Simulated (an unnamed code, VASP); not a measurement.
# HBr: VASP beside the unnamed code

```
H Br
1.0
     3.06000   -2.72000    0.00000
     3.06000    2.72000    0.00000
     0.00000    0.00000    5.61400
H Br
2 2
Direct
  0.92500 0.07500 0.82100
  0.07500 0.92500 0.32100
  0.83272 0.16728 0.00000
  0.25000 0.75000 0.50000
```

Alike in both runs: task single point; functional PBEsol; k mesh 6 × 6 × 4; occupations gaussian, width 0.05 eV; no spin polarisation.

```csv
,VASP,unnamed code
version,VASP 6.6.1,unnamed code
potentials or method,"VASP PAW PBE potentials, release 64 (H, Br)","scalar-relativistic, plane waves, PAW"
plane-wave cutoff (eV),520,420
valence electrons in the cell,16,16
```

|  | VASP | unnamed code | unnamed code less VASP |
| --- | --- | --- | --- |
| gap on the k mesh at the Fermi level (eV) | 5.09 | 5.10 | +0.004 |
| least direct gap on the mesh (eV) | 5.09 | 5.10 | +0.004 |
| pressure (GPa) | 13.2 | 13.4 | +0.22 |
| largest component of the traceless stress (GPa) | 16.39 | 16.64 | +0.257 |
| rms of the force components (eV/Å) | 6.938 | 7.060 | +0.1219 |

Atom by atom the forces differ by 0.125 eV/Å (rms over components).

Caveats: the PAW data sets were made with another functional, which shifts forces and pressure a little (VASP).

Time and hardware:

|  | VASP | unnamed code |
| --- | --- | --- |
| wall time | not given | 4.9 s |
| run on | 1 core | 1 thread |
| processor | Intel Xeon Platinum 8488C (Sapphire Rapids) | not recorded |
| launch command | `mpirun -np 1 vasp_std > vasp.out` | `dft run input.yaml --threads 1 --pin off --max-ram 1228MiB --backend cpu --events-out ev --progress --plain --runs-dir out` |

Each time is that of a single run on a shared host, so it is rough. A run may also have computed things that aren't shown. The unnamed code was a development build.
